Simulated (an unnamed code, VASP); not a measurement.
**PbO (Litharge): VASP and the unnamed code over several settings**

```
CELL_PARAMETERS angstrom
3.99000 0.00000 0.00000
0.00000 3.99000 0.00000
0.00000 0.00000 5.01000
ATOMIC_POSITIONS crystal
Pb 0.50000 0.00000 0.76000
Pb 0.00000 0.50000 0.24000
O 0.50000 0.50000 0.00000
O 0.00000 0.00000 0.00000
```

Single points on this cell with VASP 6.6.1 and the unnamed code. Each row is one pair of runs. Alike in all rows: spin: off; the unnamed code's potentials, cutoff: unnamed-code PAW, 420 eV.

```csv
level,k mesh,smearing,"VASP's potentials, cutoff","gap on the k mesh at the Fermi level (eV), VASP","gap on the k mesh at the Fermi level (eV), the unnamed code","least direct gap on the mesh (eV), VASP","least direct gap on the mesh (eV), the unnamed code","pressure (GPa), VASP","pressure (GPa), the unnamed code"
PBE,7 × 7 × 6,"fermi-dirac, width 0.05 eV","VASP PAW PBE potentials, release 64 (Pb_d, O), 520 eV",1.42,1.41,2.37,2.39,3.0,3.0
PBE,7 × 7 × 6,"gaussian, width 0.05 eV","VASP PAW PBE potentials, release 64 (Pb, O), 500 eV",1.39,1.41,2.35,2.39,2.5,3.0
LDA,7 × 7 × 6,"gaussian, width 0.05 eV","VASP PAW LDA potentials, release 54 (Pb_d, O), 520 eV",1.36,1.39,2.27,2.29,-3.4,-3.6
"HSE(alpha, omega)",4 × 4 × 3,"fermi-dirac, width 0.05 eV","VASP PAW PBE potentials, release 64 (Pb_d, O), 520 eV",1.29,1.28,2.32,2.32,2.3,2.2
PBEsol,7 × 7 × 6,"fermi-dirac, width 0.05 eV","VASP PAW PBE potentials, release 64 (Pb_d, O), 520 eV",1.37,1.36,2.29,2.30,-0.8,-0.9
```

Gap on the k mesh at the fermi level (eV): the two programs differ by at most 0.023; least direct gap on the mesh (eV): the two programs differ by at most 0.035; pressure (GPa): the two programs differ by at most 0.52.

Caveats: spin-orbit coupling is left out, which as a rule narrows the gap of such compounds by several tenths of an eV (some rows); an odd mesh through Γ misses points on the zone boundary, where band edges often lie (VASP); the PAW data sets were made with another functional, which shifts forces and pressure a little (VASP); odd divisions of the mesh miss points on the zone boundary, where band edges often lie, so the gap on the mesh can be too wide (unnamed code); the pressure holds a Pulay correction of +0.3 GPa for the finite cutoff (unnamed code); the pressure holds a Pulay correction of +0.4 GPa for the finite cutoff (unnamed code); the PAW data sets come from PBE, with cores solved anew for the run's functional, which leaves a small shift of forces and pressure (unnamed code).

The runs don't all hold the same shells in valence.

Wall times: PBEsol single point in the unnamed code, 3 s on one thread; PBE single point in the unnamed code (2 runs), 3.2 to 4.9 s each on 1 to 2 threads; LDA single point in the unnamed code, 4.3 s on 2 threads. Between them, the runs used 1 to 2 threads of various AMD EPYC and Intel Xeon processors. The times give a sense of scale, and aren't a controlled comparison. The hosts were shared with other jobs. The unnamed code was a development build.
